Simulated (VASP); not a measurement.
ZrCu:

```
Zr Cu
1.0
     3.25266    0.00000    0.00000
     0.00000    3.25266    0.00000
     0.00000    0.00000    3.25266
Zr Cu
1 1
Direct
  0.50000 0.50000 0.50000
  0.00000 0.00000 0.00000
```

The cell comes from a database or a generator and needn't be the stable form of this composition.

```yaml
Program: VASP 6.6.1
Task: relaxation of cell and atoms
Functional: PBEsol
Potentials_or_basis: VASP PAW PBE potentials, release 64 (Zr_sv, Cu)
Cutoff: 600 eV
k_mesh: 14 × 14 × 14
Occupations: gaussian, width 0.1 eV
Spin: no spin polarisation
```

At the start: pressure -2.9 GPa; volume 17.21 Å³/atom.

**Question.** Where does the relaxation end?

**Answer.** Over 6 steps the energy falls by 3.7 meV/atom and the volume is 16.82 Å³/atom (-2.3 %); space group Pm-3m (No. 221, to 0.05 Å).

The path:
| step | energy change (eV) | largest force (eV/Å) | pressure (GPa) | volume (Å³) |
| --- | --- | --- | --- | --- |
| 1 | 0.0000 | 0.0000 | -2.87 | 34.41 |
| 2 | -0.0010 | 0.0000 | 2.83 | 32.90 |
| 3 | -0.0074 | 0.0000 | -0.15 | 33.62 |
| 4 | -0.0074 | 0.0000 | 0.13 | 33.58 |
| 5 | -0.0074 | 0.0000 | 0.08 | 33.60 |
| 6 | -0.0074 | 0.0000 | 0.02 | 33.63 |

Final structure:
```cif
data_structure
_symmetry_space_group_name_H-M 'P 1'
_symmetry_Int_Tables_number 1
_cell_length_a 3.2279
_cell_length_b 3.2279
_cell_length_c 3.2279
_cell_angle_alpha 90.000
_cell_angle_beta 90.000
_cell_angle_gamma 90.000
_cell_volume 33.63
loop_
_atom_site_label
_atom_site_type_symbol
_atom_site_fract_x
_atom_site_fract_y
_atom_site_fract_z
_atom_site_occupancy
Zr1 Zr 0.50000 0.50000 0.50000 1
Cu1 Cu 0.00000 0.00000 0.00000 1
```

Caveat: the PAW data sets were made with another functional, which shifts forces and pressure a little.

Cost: the PBEsol cell relaxation behind this (2 atoms in its input) took 1.9 min (wall time) on one MPI rank of Intel Xeon 6975P-C (Granite Rapids). The command was `mpirun -np 1 vasp_std > vasp.out`. The host was shared, so the time is rough.
